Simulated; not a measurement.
Runs of the program on YN. It takes space group F-43m (No. 216, cubic). The conventional cell has a = 5.296 Å, b = 5.296 Å, c = 5.296 Å, α = 90.00°, β = 90.00°, γ = 90.00°. Y (site symmetry -43m) is surrounded by 4 N at 2.29 Å. Around N (site symmetry -43m) lie 4 Y at 2.29 Å. The cell comes from a database or a generator and needn't be the stable form of this composition.

```tsv
task	level	spin	cell	k mesh	points for each segment of the path	gap on the mesh (eV)	pressure (GPa)
band structure	PBEsol	SOC, no magnetisation	as given	7 × 7 × 7	14	2.01	-4.4
band structure	PBE	off	as given	9 × 9 × 9	14	(b)	-1.1
relaxation of cell and atoms	PBE	off	relaxed	9 × 9 × 9	-	2.12	0.0
band structure	LDA	SOC, no magnetisation	as given	7 × 7 × 7	14	2.03	(a)
band structure	PBE	SOC, no magnetisation	as given	7 × 7 × 7	14	2.11	-1.1
```

Alike in all rows: potentials or basis built-in PAW; cutoff (eV) 420; smearing fermi-dirac 0.05 eV.

Question: Estimate the missing entries.

Answer: (a) -7.1; (b) 2.10.

Caveats: the k mesh misses the band edges, so the gap on the mesh is wider than the one along the path (some runs); the PAW data sets come from PBE, with cores solved anew for the run's functional, which leaves a small shift of forces and pressure (some runs); odd divisions of the mesh miss points on the zone boundary, where band edges often lie, so the gap on the mesh can be too wide (some runs); the plane-wave basis is chosen anew once the cell has moved, so the energies of steps on either side of that aren't comparable (some runs).

A k mesh can miss the band edges, and rows without SOC leave out spin-orbit coupling on Y.

Wall-clock times with 2 atoms in the input: PBE band structure, 2.6 s; PBE cell relaxation, 4.7 s; PBE band structure with spin-orbit coupling, 8.6 s; LDA band structure with spin-orbit coupling, 8.9 s; PBEsol band structure with spin-orbit coupling, 12 s. They ran on 2 threads of Arm Neoverse V1. This isn't a like-for-like benchmark. The hosts were shared with other jobs. The program was a development build.
